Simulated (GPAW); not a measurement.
# Cr (Im-3m) in GPAW: notebook

The runs below take Cr through single point, with PBEsol, SCAN, vdW-DF2.

Everything below comes from runs of GPAW 26.7.0. Logs are shortened: lines on timing, memory, paths and dates and some standing lists are left out, and cuts for length are marked. The log counts tension as positive stress, the text compression.

### Step 1. Starting point

The structure is cubic, space group Im-3m (No. 229). Conventional cell: a = 2.969 Å, b = 2.969 Å, c = 2.969 Å, α = 90.00°, β = 90.00°, γ = 90.00°. Cr (site symmetry m-3m) is surrounded by 8 Cr at 2.57 Å.

### Step 2. Single point, PBEsol, collinear spin, ferromagnetic start

File run.py:

```python
from ase.dft.bandgap import bandgap
from ase.io import read, write
from ase.units import GPa
from gpaw import GPAW, PW, setup_paths

setup_paths.insert(0, '.')

atoms = read('Cr.xyz')
atoms.set_initial_magnetic_moments([3.0])

calc = GPAW(mode=PW(600),
            xc='PBEsol',
            kpts={'size': (12, 12, 12), 'gamma': True},
            occupations={'name': 'fermi-dirac', 'width': 0.05},
            nbands=11,
            convergence={'density': 1e-05, 'energy': 1e-05},
            maxiter=150,
            txt='gpaw.txt')
atoms.calc = calc
energy = atoms.get_potential_energy()
forces = atoms.get_forces()
stress = atoms.get_stress()
calc.write('gs.gpw')
write('result.traj', atoms)
print(f'Energy: {energy:.6f} eV')
print('Forces (eV/A):')
print(forces.round(4))
print('Stress (GPa):', (stress / GPa).round(3))
print('Moments:', calc.get_magnetic_moments().round(3))
print('Fermi level:', round(calc.get_fermi_level(), 4), 'eV')
print(f'Gap: {bandgap(calc)[0]:.4f} eV, direct: {bandgap(calc, direct=True)[0]:.4f} eV')
```

File Cr.xyz:

```xyz
1
Lattice="-1.4844496776 1.4844496776 1.4844496776 1.4844496776 -1.4844496776 1.4844496776 1.4844496776 1.4844496776 -1.4844496776" Properties=species:S:1:pos:R:3 pbc="T T T"
Cr     0.0000000000      0.0000000000      0.0000000000
```

Potentials or basis: PAW data sets generated in the run's folder for this functional, pw.

The run is started by

```
$ gpaw-setup -f PBEsol Cr
$ OMP_NUM_THREADS=1 python run.py
```

gpaw.txt:

```text
__  _  _
 | _ |_)|_||  |
 |__||  | ||/\| - 26.7.0

Input parameters:
  mode=PW(ecut=600.0),
  convergence={'density': 1e-05, 'energy': 1e-05},
  kpts=MonkhorstPack(size=(12, 12, 12), gamma=True),
  maxiter=150,
  nbands=11,
  occupations=Occupations(name='fermi-dirac', width=0.05),
  xc=XC(name='PBEsol')

Diagonalizing LCAO Hamiltonian
Converting LCAO to pw mode

       Cr

Atoms  # Å, Bohr magnetons
|   | symbol |        x |        y |        z |    initial magnetic moments |
|---|--------|----------|----------|----------|-----------------------------|
| 0 |     Cr | 0.000000 | 0.000000 | 0.000000 | ( 0.0000,  0.0000,  3.0000) |

Unit cell  # Å
| periodic |         x |         y |         z |  lengths |     angles |
|----------|-----------|-----------|-----------|----------|------------|
|      yes | -1.484450 |  1.484450 |  1.484450 | 2.571142 | 109.471221 |
|      yes |  1.484450 | -1.484450 |  1.484450 | 2.571142 | 109.471221 |
|      yes |  1.484450 |  1.484450 | -1.484450 | 2.571142 | 109.471221 |

Number of symmetries: 48
Symmetry operations  # r_c * U_cc + t_c -> r_c
|    | kind |            matrix            |
|----|------|------------------------------|
|  0 |  σ   |  1, 1, 1,  0, 0,-1,  0,-1, 0 |
|  1 |  C4  |  1, 1, 1,  0, 0,-1, -1, 0, 0 |
|  2 |  C2  |  1, 1, 1,  0,-1, 0,  0, 0,-1 |
|  3 |  S6  |  1, 1, 1,  0,-1, 0, -1, 0, 0 |
|  4 |  S6  |  1, 1, 1, -1, 0, 0,  0, 0,-1 |
|  5 |  C4  |  1, 1, 1, -1, 0, 0,  0,-1, 0 |
|  6 |  E   |  1, 0, 0,  0, 1, 0,  0, 0, 1 |
|  7 |  σ   |  1, 0, 0,  0, 1, 0, -1,-1,-1 |
|  8 |  σ   |  1, 0, 0,  0, 0, 1,  0, 1, 0 |
|  9 |  C3  |  1, 0, 0,  0, 0, 1, -1,-1,-1 |
| 10 |  C3  |  1, 0, 0, -1,-1,-1,  0, 1, 0 |
| 11 |  σ   |  1, 0, 0, -1,-1,-1,  0, 0, 1 |
| 12 |  σ   |  0, 1, 0,  1, 0, 0,  0, 0, 1 |
| 13 |  C2  |  0, 1, 0,  1, 0, 0, -1,-1,-1 |
| 14 |  C3  |  0, 1, 0,  0, 0, 1,  1, 0, 0 |
| 15 |  S4  |  0, 1, 0,  0, 0, 1, -1,-1,-1 |
| 16 |  S4  |  0, 1, 0, -1,-1,-1,  1, 0, 0 |
| 17 |  C3  |  0, 1, 0, -1,-1,-1,  0, 0, 1 |
| 18 |  C3  |  0, 0, 1,  1, 0, 0,  0, 1, 0 |
| 19 |  S4  |  0, 0, 1,  1, 0, 0, -1,-1,-1 |
| 20 |  σ   |  0, 0, 1,  0, 1, 0,  1, 0, 0 |
| 21 |  C3  |  0, 0, 1,  0, 1, 0, -1,-1,-1 |
| 22 |  C2  |  0, 0, 1, -1,-1,-1,  1, 0, 0 |
| 23 |  S4  |  0, 0, 1, -1,-1,-1,  0, 1, 0 |
| 24 |  C4  |  0, 0,-1,  1, 1, 1,  0,-1, 0 |
| 25 |  σ   |  0, 0,-1,  1, 1, 1, -1, 0, 0 |
| 26 |  S6  |  0, 0,-1,  0,-1, 0,  1, 1, 1 |
| 27 |  C2  |  0, 0,-1,  0,-1, 0, -1, 0, 0 |
| 28 |  C4  |  0, 0,-1, -1, 0, 0,  1, 1, 1 |
| 29 |  S6  |  0, 0,-1, -1, 0, 0,  0,-1, 0 |
| 30 |  S6  |  0,-1, 0,  1, 1, 1,  0, 0,-1 |
| 31 |  C4  |  0,-1, 0,  1, 1, 1, -1, 0, 0 |
| 32 |  C4  |  0,-1, 0,  0, 0,-1,  1, 1, 1 |
| 33 |  S6  |  0,-1, 0,  0, 0,-1, -1, 0, 0 |
| 34 |  σ   |  0,-1, 0, -1, 0, 0,  1, 1, 1 |
| 35 |  C2  |  0,-1, 0, -1, 0, 0,  0, 0,-1 |
| 36 |  C2  | -1, 0, 0,  1, 1, 1,  0, 0,-1 |
| 37 |  S6  | -1, 0, 0,  1, 1, 1,  0,-1, 0 |
| 38 |  S6  | -1, 0, 0,  0, 0,-1,  1, 1, 1 |
| 39 |  C2  | -1, 0, 0,  0, 0,-1,  0,-1, 0 |
| 40 |  C2  | -1, 0, 0,  0,-1, 0,  1, 1, 1 |
| 41 |  i   | -1, 0, 0,  0,-1, 0,  0, 0,-1 |
| 42 |  S4  | -1,-1,-1,  1, 0, 0,  0, 1, 0 |
| 43 |  C3  | -1,-1,-1,  1, 0, 0,  0, 0, 1 |
| 44 |  C3  | -1,-1,-1,  0, 1, 0,  1, 0, 0 |
| 45 |  σ   | -1,-1,-1,  0, 1, 0,  0, 0, 1 |
| 46 |  S4  | -1,-1,-1,  0, 0, 1,  1, 0, 0 |
| 47 |  C2  | -1,-1,-1,  0, 0, 1,  0, 1, 0 |

BZ-sampling:
  Number of BZ points: 1728
  Number of IBZ points: 72

  Monkhorst-Pack size: [12, 12, 12]
  Monkhorst-Pack shift: [0.041666666666666664, 0.041666666666666664, 0.041666666666666664]

K-points  # in reciprocal-cell coordinates
|     |                                coordinates |     weight |
|-----|--------------------------------------------|------------|
|   0 | ( -0.00000000,  -0.00000000,  -0.00000000) | 0.00057870 |
|   1 | (  0.08333333,  -0.00000000,  -0.00000000) | 0.00694444 |
|   2 | (  0.08333333,   0.08333333,  -0.08333333) | 0.00347222 |
|   3 | (  0.16666667,  -0.00000000,  -0.08333333) | 0.01388889 |
|   4 | (  0.16666667,  -0.00000000,  -0.00000000) | 0.00694444 |
|   5 | (  0.16666667,   0.08333333,  -0.08333333) | 0.01388889 |
|   6 | (  0.16666667,   0.16666667,  -0.16666667) | 0.00347222 |
|   7 | (  0.25000000,  -0.08333333,  -0.08333333) | 0.00462963 |
|   8 | (  0.25000000,  -0.00000000,  -0.08333333) | 0.02777778 |
|   9 | (  0.25000000,  -0.00000000,  -0.00000000) | 0.00694444 |
| ... |                                            |            |
|  71 | (  0.50000000,   0.50000000,   0.50000000) | 0.00057870 |

Plane wave coefficients: 466
Cutoff: 600.0 eV

Spin-components: 2 (collinear spins)
Bands:           11
Projectors:      6
Spin-degeneracy: 1
Datatype:        complex128

Parallelization:
  kpt:    1
  domain: 1
  band:   1

Density:
  Valence electrons: 6.0
  Components: 2
  Grid points: [15 15 15]
  Charge: 0.0  # |e|

Potential:
  Grid points: [15 15 15]

species:
  Cr:
    name:    Chromium
    Z:       24.0
    valence: 6
    core:    18
    charge:  0.0  # [|e|]
    compensation charges:
      type: gauss
      rc: 0.35  # [Å]
      lmax: 2
    cutoffs:
      filter: 2.14  # [Å]
      core: 3.04  # [Å]
    projectors
    | kind |    occ | energy [eV] | rcut [Å] |
    |------|--------|-------------|----------|
    |   4s |  1.000 |      -4.015 |    1.164 |
    |   4p |  0.000 |      -0.955 |    1.217 |
    |   3d |  5.000 |      -2.928 |    1.111 |
    |    s |        |      23.196 |    1.164 |
    |    p |        |      26.257 |    1.217 |
    |    d |        |      24.283 |    1.111 |

    Using partial waves for Cr as LCAO basis

Reference energy: -28553.124111  # eV

eigensolver:
  PPCG
  Converge bands: occupied
  niter=2

density mixing:
  MSR1-Mixer
  Pratt-step length: 0.05
  Maximum mixing coefficient: 0.75
  Old densities: 10
  SVD Regularization: 0.005
  Good broyden scale: 1.0
  Trust region scale: 1.0
  Backstep threshold: 4.0
  History deletion threshold: 6.0
  Fourier metric: weight=20.0, sigma=0.015

occupation numbers:
  Fermi-Dirac:
    width: 0.0500  # eV

poisson solver:
  ecut: 4800.0  # eV

xc functional:
  name: PBEsol with 2 nearest neighbor stencil

convergence criteria:
- Maximum integral of absolute [dens]ity change: 1e-05 electrons / valence electron
- Maximum [total energy] change in last 3 cyles: 1e-05 eV / valence electron
- Maximum integral of absolute [eigenst]ate change: 4e-08 eV^2 / valence electron
maximum number of iterations: 150

SCF iterations
|iter     | |      energy | eigst |  dens |  magmom |
|---------|-|-------------|-------|-------|---------|
|iter:   1| |   -8.946049 | -0.24 |       |  +2.9979|
|iter:   2| |   -8.981385 | -1.88 | -0.46 |  +2.9170|
|iter:   3| |   -9.679473 | -1.72 | -0.48 |  +1.3118|
|iter:   4| |   -9.834650 | -1.68 | -0.71 |  -0.1844|
|iter:   5| |   -9.850922 | -2.32 | -1.12 |  -0.1384|
|iter:   6| |   -9.850905 | -2.82 | -1.48 |  +0.3227|
|iter:   7| |   -9.862318 | -2.68 | -1.27 |  -0.0779|
|iter:   8| |   -9.862474 | -3.45 | -1.69 |  -0.0040|
|iter:   9| |   -9.862553 | -5.06 | -2.55 |  -0.0057|
|iter:  10| |   -9.862576 | -5.44 | -2.91 |  +0.0023|
|iter:  11| |   -9.862579c| -6.77 | -3.40 |  -0.0006|
|iter:  12| |   -9.862578c| -8.12c| -3.96 |  +0.0001|
|iter:  13| |   -9.862579c| -8.42c| -4.83 |  -0.0000|
|iter:  14| |   -9.862579c| -9.04c| -5.55c|  -0.0000|

Converged in 14 steps
Energy contributions relative to reference atoms: (reference = -28553.124111)

Energy contributions:
  Kinetic:         -26.172090
  Coulomb:          18.404734
  Zero:              0.196288
  External:          0.000000
  Xc:               -2.288550
  Entropy:          -0.005923
  Spinorbit:         0.000000
  ----------------------------
  Free energy:      -9.865540
  Extrapolated:     -9.862579

dipole moment: (-3.682222, -3.682222, -3.682222)  # |e|*Ang

Total magnetic moment: (0.000000, 0.000000, -0.000001)

Local magnetic moments
|        x |        y |        z |
|----------|----------|----------|
| 0.000000 | 0.000000 | 0.000000 |  # Cr   0

Fermi level: 9.366
Eigenvalues  # (at kpt = [-0.000, -0.000, -0.000])
| band index |      eig [eV] | occ [0-1] |      eig [eV] | occ [0-1] |
|------------|---------------|-----------|---------------|-----------|
|          0 |         2.063 |     1.000 |         2.063 |     1.000 |
|          1 |         8.646 |     1.000 |         8.646 |     1.000 |
|          2 |         8.646 |     1.000 |         8.646 |     1.000 |
|          3 |         8.646 |     1.000 |         8.646 |     1.000 |
|          4 |        10.318 |     0.000 |        10.318 |     0.000 |
|          5 |        10.318 |     0.000 |        10.318 |     0.000 |
|          6 |        21.042 |     0.000 |        21.042 |     0.000 |
|          7 |        21.042 |     0.000 |        21.042 |     0.000 |
|          8 |        21.042 |     0.000 |        21.042 |     0.000 |
|          9 |        31.205 |     0.000 |        31.205 |     0.000 |
|         10 |        31.443 |     0.000 |        31.443 |     0.000 |

No gap
No difference between direct/indirect transitions

Forces  # eV/Ang
|       x |        y |        z |
|---------|----------|----------|
| 0.00000 | -0.00000 | -0.00000 |  # Cr   0

Stress tensor  # eV/Ang^3
|         x |         y |         z |
|-----------|-----------|-----------|
|  0.202989 | -0.000000 | -0.000000 |
| -0.000000 |  0.202989 |  0.000000 |
| -0.000000 |  0.000000 |  0.202989 |

# Writing to gs.gpw (mode='')
```

Run time: 33 s. Hardware: 1 thread of Intel Xeon Platinum 8375C at 2.90GHz (Ice Lake), shared host; peak memory 0.14 GiB.

What came out:

```
Free energy            : -9.8655 eV
Pressure               : -32.5 GPa
Band gap on the k mesh : none (metal or under the smearing width)
Net moment             : 0.00 μB per cell
```

Caveat: the starting moments collapsed, and a magnetic state may lie lower; the pressure on the cell as given is tens of GPa.

### Step 3. Single point, SCAN, collinear spin, ferromagnetic start

Edit run.py of step 2 so:

```diff
@@ -3,5 +3,3 @@
 from ase.units import GPa
-from gpaw import GPAW, PW, setup_paths
-
-setup_paths.insert(0, '.')
+from gpaw import GPAW, PW
 
@@ -11,3 +9,3 @@
 calc = GPAW(mode=PW(600),
-            xc='PBEsol',
+            xc='MGGA_X_SCAN+MGGA_C_SCAN',
             kpts={'size': (12, 12, 12), 'gamma': True},
```

Cr.xyz is that of step 2.

Potentials or basis: GPAW PAW data sets (gpaw-data 1.2.1), pw.

The run is started by

```
$ OMP_NUM_THREADS=1 python run.py
```

It took 79 s on 1 thread of Intel Xeon Platinum 8375C at 2.90GHz (Ice Lake), shared host; peak memory 0.21 GiB.

Results (log left out):

```yaml
Free_energy: -17.4895 eV
Pressure: -32.8 GPa
Band_gap_on_the_k_mesh: none (metal or under the smearing width)
Net_moment: 0.00 μB per cell
```

Levels at points of the mesh, in eV from the Fermi level:
Spin up:
| k point | band 1 | band 2 | band 3 | band 4 | band 5 | band 6 |
| --- | --- | --- | --- | --- | --- | --- |
| (0.00, 0.00, 0.00) | -7.75 | -0.82 | -0.82 | -0.82 | 1.35 | 1.35 |
| (0.50, 0.50, 0.00) | -3.91 | -2.15 | 0.85 | 1.20 | 1.61 | 2.44 |
| (0.50, 0.50, 0.50) | -3.42 | -3.42 | 2.11 | 2.11 | 2.11 | 8.90 |
Spin down:
| k point | band 1 | band 2 | band 3 | band 4 | band 5 | band 6 | band 7 |
| --- | --- | --- | --- | --- | --- | --- | --- |
| (0.00, 0.00, 0.00) | -7.75 | -0.82 | -0.82 | -0.82 | 1.35 | 1.35 | 10.07 |
| (0.50, 0.50, 0.00) | -3.91 | -2.15 | 0.85 | 1.20 | 1.61 | 2.44 | 8.88 |
| (0.50, 0.50, 0.50) | -3.42 | -3.42 | 2.11 | 2.11 | 2.11 | 8.90 | 8.90 |

Caveat: the starting moments collapsed, and a magnetic state may lie lower; the pressure on the cell as given is tens of GPa; the PAW data sets were made with another functional, which shifts forces and pressure a little.

### Step 4. Single point, vdW-DF2, collinear spin, ferromagnetic start

Edit run.py of step 3 so:

```diff
@@ -2,3 +2,2 @@
 from ase.io import read, write
-from ase.units import GPa
 from gpaw import GPAW, PW
@@ -9,3 +8,3 @@
 calc = GPAW(mode=PW(600),
-            xc='MGGA_X_SCAN+MGGA_C_SCAN',
+            xc={'name': 'vdW-DF2', 'backend': 'libvdwxc'},
             kpts={'size': (12, 12, 12), 'gamma': True},
@@ -19,3 +18,2 @@
 forces = atoms.get_forces()
-stress = atoms.get_stress()
 calc.write('gs.gpw')
@@ -25,3 +23,2 @@
 print(forces.round(4))
-print('Stress (GPa):', (stress / GPa).round(3))
 print('Moments:', calc.get_magnetic_moments().round(3))
```

Cr.xyz is that of step 3.

Potentials or basis: GPAW PAW data sets (gpaw-data 1.2.1), pw.

The run is started by

```
$ OMP_NUM_THREADS=1 python run.py
```

gpaw.txt:

```text
__  _  _
 | _ |_)|_||  |
 |__||  | ||/\| - 26.7.0

Input parameters:
  mode=PW(ecut=600.0),
  convergence={'density': 1e-05, 'energy': 1e-05},
  kpts=MonkhorstPack(size=(12, 12, 12), gamma=True),
  maxiter=150,
  nbands=11,
  occupations=Occupations(name='fermi-dirac', width=0.05),
  xc=XC(name='vdW-DF2', backend='libvdwxc')

Diagonalizing LCAO Hamiltonian
Converting LCAO to pw mode

       Cr

Atoms  # Å, Bohr magnetons
|   | symbol |        x |        y |        z |    initial magnetic moments |
|---|--------|----------|----------|----------|-----------------------------|
| 0 |     Cr | 0.000000 | 0.000000 | 0.000000 | ( 0.0000,  0.0000,  3.0000) |

Unit cell  # Å
| periodic |         x |         y |         z |  lengths |     angles |
|----------|-----------|-----------|-----------|----------|------------|
|      yes | -1.484450 |  1.484450 |  1.484450 | 2.571142 | 109.471221 |
[... 189 lines left out ...]
  Coulomb:           9.252477
  Zero:              0.141900
  External:          0.000000
  Xc:              -51.229082
  Entropy:          -0.003864
  Spinorbit:         0.000000
  ----------------------------
  Free energy:     -57.500587
  Extrapolated:    -57.498656

dipole moment: (-3.632701, -3.632701, -3.632701)  # |e|*Ang

Total magnetic moment: (0.000000, 0.000000, -0.000005)

Local magnetic moments
|        x |        y |        z |
|----------|----------|----------|
| 0.000000 | 0.000000 | 0.000001 |  # Cr   0

Fermi level: 9.608
Eigenvalues  # (at kpt = [-0.000, -0.000, -0.000])
| band index |      eig [eV] | occ [0-1] |      eig [eV] | occ [0-1] |
|------------|---------------|-----------|---------------|-----------|
|          0 |         2.532 |     1.000 |         2.532 |     1.000 |
|          1 |         8.811 |     1.000 |         8.811 |     1.000 |
|          2 |         8.811 |     1.000 |         8.811 |     1.000 |
|          3 |         8.811 |     1.000 |         8.811 |     1.000 |
|          4 |        10.604 |     0.000 |        10.604 |     0.000 |
|          5 |        10.604 |     0.000 |        10.604 |     0.000 |
|          6 |        20.533 |     0.000 |        20.533 |     0.000 |
|          7 |        20.533 |     0.000 |        20.533 |     0.000 |
|          8 |        20.534 |     0.000 |        20.534 |     0.000 |
|          9 |        30.011 |     0.000 |        30.011 |     0.000 |
|         10 |        31.900 |     0.000 |        31.900 |     0.000 |

No gap
No difference between direct/indirect transitions

Forces  # eV/Ang
|       x |       y |       z |
|---------|---------|---------|
| 0.00000 | 0.00000 | 0.00000 |  # Cr   0

# Writing to gs.gpw (mode='')
```

stdout:

```text
Energy: -57.498656 eV
Forces (eV/A):
[[0. 0. 0.]]
Moments: [0.]
Fermi level: 9.6082 eV
Gap: 0.0000 eV, direct: 0.0000 eV
```

Run time: 30 s. Hardware: 1 thread of Intel Xeon Platinum 8375C at 2.90GHz (Ice Lake), shared host; peak memory 0.15 GiB.

Results:

```yaml
Free_energy: -57.5006 eV
Band_gap_on_the_k_mesh: none (metal or under the smearing width)
Net_moment: 0.00 μB per cell
```

Levels at points of the mesh, in eV from the Fermi level:
Spin up:
```tsv
k point	band 1	band 2	band 3	band 4	band 5	band 6
(0.00, 0.00, 0.00)	-7.08	-0.80	-0.80	-0.80	1.00	1.00
(0.50, 0.50, 0.00)	-3.68	-2.03	0.94	1.19	1.24	2.25
(0.50, 0.50, 0.50)	-3.43	-3.43	1.94	1.94	1.94	9.26
```
Spin down:
```
           k point  band 1  band 2  band 3  band 4  band 5  band 6  band 7
(0.00, 0.00, 0.00)   -7.08   -0.80   -0.80   -0.80    1.00    1.00   10.93
(0.50, 0.50, 0.00)   -3.68   -2.03    0.94    1.19    1.24    2.25    8.56
(0.50, 0.50, 0.50)   -3.43   -3.43    1.94    1.94    1.94    9.26    9.26
```

Caveat: the starting moments collapsed, and a magnetic state may lie lower; the PAW data sets were made with another functional, which shifts forces and pressure a little.
